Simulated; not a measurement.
Crystal: Sn2Pt.

```xyz
3
Lattice="0.0000 3.2125 3.2125 3.2125 0.0000 3.2125 3.2125 3.2125 0.0000" Properties=species:S:1:pos:R:3 pbc="T T T"
Pt    0.0000    0.0000    0.0000
Sn    4.8187    4.8187    4.8187
Sn    1.6062    1.6062    1.6062
```

Base run:

```yaml
Program: an electronic-structure code
Functional: PBEsol
Potentials_or_basis: all-electron LAPW, inner shells corrected to Dirac's equation
Cutoff: 245 eV (chosen from the basis error)
Basis_error_allowed: 0.002 eV/atom
k_mesh: 7 × 7 × 7
Occupations: fermi-dirac, width 0.05 eV
Spin: no spin polarisation
```

Its results: pressure 1.7 GPa.

Q: After a change of settings the same cell gave: pressure 9.2 GPa. Which change was it?
A. functional from PBEsol to r2SCAN; potentials or basis from all-electron LAPW, inner shells corrected to Dirac's equation to all-electron LAPW, scalar-relativistic
B. functional from PBEsol to LDA; potentials or basis from all-electron LAPW, inner shells corrected to Dirac's equation to all-electron LAPW, scalar-relativistic
C. potentials or basis from all-electron LAPW, inner shells corrected to Dirac's equation to all-electron LAPW, scalar-relativistic
D. potentials or basis from all-electron LAPW, inner shells corrected to Dirac's equation to all-electron LAPW, non-relativistic

A: D.

Caveats: relativity is left out, which matters for the heavier elements (some runs).

The runs don't all hold the same shells in valence.

Wall times with 3 atoms in the input: LDA band structure, 15 s on 2 threads of Arm Neoverse V1; PBEsol band structure (4 runs), 11 to 18 s each on 2 threads of Arm Neoverse V2; r2SCAN band structure, 20 s on 2 threads of Arm Neoverse V1. Each time covers all that its run computed. The hosts were shared, so the times are rough. The program was a development build.
